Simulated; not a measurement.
**Notes on a calculation: EuHg2 in the AlB2-type structure**

**What was measured.** A cell as deposited of hexagonal EuHg2 (space group P6/mmm), temperature not stated, from the Crystallography Open Database (1964), has a, c = 4.970, 3.705 Å and 26.42 Å³/atom.

Level of theory: DFT, PBEsol, scalar-relativistic, collinear spin; plane waves to 420 eV with PAW datasets, Γ-centred 8×8×6 mesh, 0.05 eV Gaussian smearing; PAW files: the program's generated set soft_2.

The start was a prototype's sites filled with these elements; the Crystallography Open Database holds the compound in this structure.

The start, 1 % over the database's volume:

```
Eu Hg
1.0
     4.40315    0.00000    0.00000
    -2.20157    3.81324    0.00000
     0.00000    0.00000    4.76756
Eu Hg
1 2
Direct
  0.00000 0.00000 0.00000
  0.33333 0.66667 0.50000
  0.66667 0.33333 0.50000
```

Starting moments (μB, in the order of the atoms): 7.0, 0.0, 0.0.

The steps in volume:

```csv
run,level,k-mesh,kind,V (Å³/atom),P (GPa),E − E(final) (meV/atom),gap on the mesh (eV),largest moment (μB)
1,PBEsol,8×8×6,cell and atoms relaxed,25.09,0.0,0.0,metal,6.80
```

Cell and atoms are those of this level's equilibrium.

The final structure (symmetry read at 0.01 Å). Symmetry: P6/mmm, No. 191, hexagonal system. Conventional cell: a = 4.947 Å, b = 4.947 Å, c = 3.551 Å, α = 90.00°, β = 90.00°, γ = 120.00°. Eu (site symmetry 6/mmm) has 12 Hg at 3.36 Å and 2 Eu at 3.55 Å as nearest neighbours. Hg (site symmetry -6m2) is surrounded by 3 Hg at 2.86 Å. (Shells end 15 % past the nearest neighbour.)

| atom | site | symmetry | x | y | z |
| --- | --- | --- | --- | --- | --- |
| Eu | 1a | 6/mmm | 0.0000 | 0.0000 | 0.0000 |
| Hg | 2d | -6m2 | 0.3333 | 0.6667 | 0.5000 |

At the final geometry the gap, band path included, is zero (metallic) and the site spin moments are Eu 6.80 μB. Against the elements' standard states, run alike and uncorrected, the formation energy is -0.58 eV/atom. The runs in the table took roughly 5 core-minutes.

**Comparison.** The computed cell (4.947, 3.551 Å, 25.09 Å³/atom) differs from the database's by −5.0 % in volume, about −1.7 % in length. The axes miss by −0.5 %, −4.2 %. That is a large miss for PBEsol, or the entry is off. Spin–orbit coupling, left out, also moves the volume of such heavy elements' compounds.

Without a U the 4f levels of Eu lie too near the Fermi level, so their share of the states there, and what hangs on it, is overstated. No spin–orbit coupling, a notable omission for heavy elements. The run wasn't fully tested for a lower electronic state. Site moments are of spin, integrated over atomic spheres. No antiparallel order was tried.
